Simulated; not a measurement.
# Zone-centre phonons of ScPd$_{3}$ at 2 GPa: input and output

Level of theory: DFT PBEsol, scalar-relativistic, plane waves, PAW.

Launched with:
```bash
dft run input.yaml --threads 1 --pin off --max-ram 3072MiB --backend cpu --events-out ev --progress --plain --runs-dir out
```

Input (bare energies are in eV):
```yaml
crystal:
  lattice:
    - [3.9278963168, 0.0, 0.0]
    - [0.0, 3.9278963168, 0.0]
    - [0.0, 0.0, 3.9278963168]
  atoms:
    - { symbol: Sc, position: [0.0, 0.0, 0.0] }
    - { symbol: Pd, position: [0.0, 0.5, 0.5] }
    - { symbol: Pd, position: [0.5, 0.0, 0.5] }
    - { symbol: Pd, position: [0.5, 0.5, 0.0] }
basis:
  ecutwfc: 420
kpoints:
  mp_grid: { grid: [10, 10, 10] }
hamiltonian:
  xc: pbesol
scf:
  occupations: { method: fermi_dirac, width: 0.15 }
output:
  eigenvalues: true
phonons:
  method: dfpt
  eigenvectors: true
```

The end of the output:
```
--- Phonons (Γ-DFPT): 3 representative perturbations + reference, on 216 of 1000 k-points (Σ response iterations 10) ---
  k mesh reduced under 8 symmetry operations, with k and −k counted as one. Each operation leaves every solved displacement unchanged or reverses it
  ASR residual: 8.090e-4 → 0.000e0 eV/Å²; symmetrization residual: 2.092e-5 eV/Å²
  ASR residual per site (eV/Å²): 8.09e-4 4.27e-4 4.27e-4 4.27e-4
  Γ frequencies (cm⁻¹): 0.00 0.00 0.00 144.38 144.38 144.38 171.11 171.11 171.11 221.79 221.79 221.79
  non-analytic LO–TO correction: not included (Born effective charges unavailable; polar crystals: no LO–TO splitting at Γ)
```

It took 4.6 min on 1 thread of Arm Neoverse V1, on a shared host, peak memory 1.6 GiB.

In a metal, frequencies and elastic constants depend on the k mesh and the smearing, soft modes and shear constants most.